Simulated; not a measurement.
Crystal: I.

```
CELL_PARAMETERS angstrom
3.63503 -2.39502 0.00000
3.63503 2.39502 0.00000
0.00000 0.00000 9.79344
ATOMIC_POSITIONS crystal
I 0.64930 0.35070 0.38440
I 0.14930 0.85070 0.11560
I 0.35070 0.64930 0.61560
I 0.85070 0.14930 0.88440
```

- Program: an electronic-structure code
- Task: relaxation of cell and atoms
- Functional: RPBE
- Dispersion: D3(BJ)
- Potentials or basis: built-in PAW
- Cutoff: 420 eV (not typed: the program's choice for these potentials)
- k mesh: 7 × 7 × 3
- Occupations: fermi-dirac, width 0.05 eV
- Spin: no spin polarisation

At the start: volume 42.63 Å³/atom.

Where does the relaxation end?

It ends after 14 steps and the volume is 26.72 Å³/atom (-37.3 %); space group I4/mmm (No. 139, to 0.05 Å).

The path:
```tsv
step	energy change (eV)	largest force (eV/Å)	volume (Å³)
1	0.0000	0.7874	170.52
2	-0.5477	0.2973	152.10
3	-0.8869	0.4601	135.16
4	-1.2162	0.2525	123.05
5	-1.3441	0.0795	111.17
6	-1.3581	0.0509	109.04
7	-1.3593	0.0173	109.56
8	-1.3605	0.0056	108.98
9	-1.3630	0.0100	107.96
10	-1.3656	0.0326	105.92
11	-1.3679	0.0022	107.46
12	-1.3683	0.0040	107.06
13	-1.3684	0.0005	106.88
14	-1.3648	0.0005	106.88
```

Final structure:
```
I
1.0
     2.95112   -2.12398    0.00000
     2.95112    2.12398    0.00000
     0.00000    0.00000    8.52553
I
4
Direct
  0.75029 0.24971 0.37500
  0.25029 0.74971 0.12500
  0.24971 0.75029 0.62500
  0.74971 0.25029 0.87500
```

Caveat: the volume moved by over 15 %; the plane-wave basis is chosen anew once the cell has moved, so the energies of steps on either side of that aren't comparable; the volume moved by -37 % from the deposited cell, more than functionals usually miss; the PAW data sets come from PBE, with cores solved anew for the run's functional, which leaves a small shift of forces and pressure.

The RPBE+D3(BJ) cell relaxation behind this (4 atoms in its input) took 37 s of wall time on 2 threads of Intel Xeon 6975P-C (Granite Rapids), with a peak memory of 0.58 GiB. Command: `dft run input.yaml --threads 2 --pin off --max-ram 5632MiB --backend cpu --events-out ev --progress --plain --runs-dir out`. The host was shared with other jobs. The program was a development build.
